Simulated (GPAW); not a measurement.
The system is AlP.

```
P Al
1.0
     0.00000    2.72550    2.72550
     2.72550    0.00000    2.72550
     2.72550    2.72550    0.00000
P Al
1 1
Direct
  0.75000 0.75000 0.75000
  0.00000 0.00000 0.00000
```

Program: GPAW 26.7.0. Alike in all runs: no spin polarisation; cell as given; smearing fermi-dirac 0.05 eV.

**Question.** Order these runs on this cell by their band gap on the k mesh, lowest first.
A. level GLLB-SC; potentials or basis the program's PAW data sets (release 1.2.1) made for this functional, pw; k mesh 8 × 8 × 8; cutoff (eV) 600; maxiter 150; band path GXWKGLUWLK,UX; band points 60; mesh quality not flagged
B. level PBE0; potentials or basis GPAW PAW data sets (gpaw-data 1.2.1), pw; k mesh 6 × 6 × 6; cutoff (eV) 450; ranks 8; maxiter 60; mesh quality not flagged
C. level HSE03; potentials or basis GPAW PAW data sets (gpaw-data 1.2.1), pw; k mesh 4 × 4 × 4; cutoff (eV) 450; maxiter 60; mesh quality coarse
D. level PBE0; potentials or basis GPAW PAW data sets (gpaw-data 1.2.1), pw; k mesh 5 × 5 × 5; cutoff (eV) 450; ranks 4; maxiter 60; mesh quality coarse

**Answer.** C (2.38 eV), A (2.74 eV), B (2.93 eV), D (3.21 eV).

Caveats: some runs use coarse meshes; an odd mesh through Γ misses points on the zone boundary, where band edges often lie (some runs); the GLLB-SC gap is the Kohn-Sham gap of the path plus the derivative discontinuity (some runs); a model potential gives levels but no total energy (some runs); exact exchange converges slowly with the k mesh, and this mesh is small (some runs).

A k mesh can miss the band edges, odd and even meshes differently.

Wall time of the runs with 2 atoms in the input: GLLB-SC band structure, 23 s on one thread; PBE0 single point (2 runs), 4.1 min each on 4 to 8 MPI ranks; HSE03 single point, 5.5 min on one thread. They ran on Arm Neoverse V2 or Intel Xeon 6975P-C (Granite Rapids). The times give a sense of scale, and aren't a controlled comparison. The hosts were shared with other jobs.
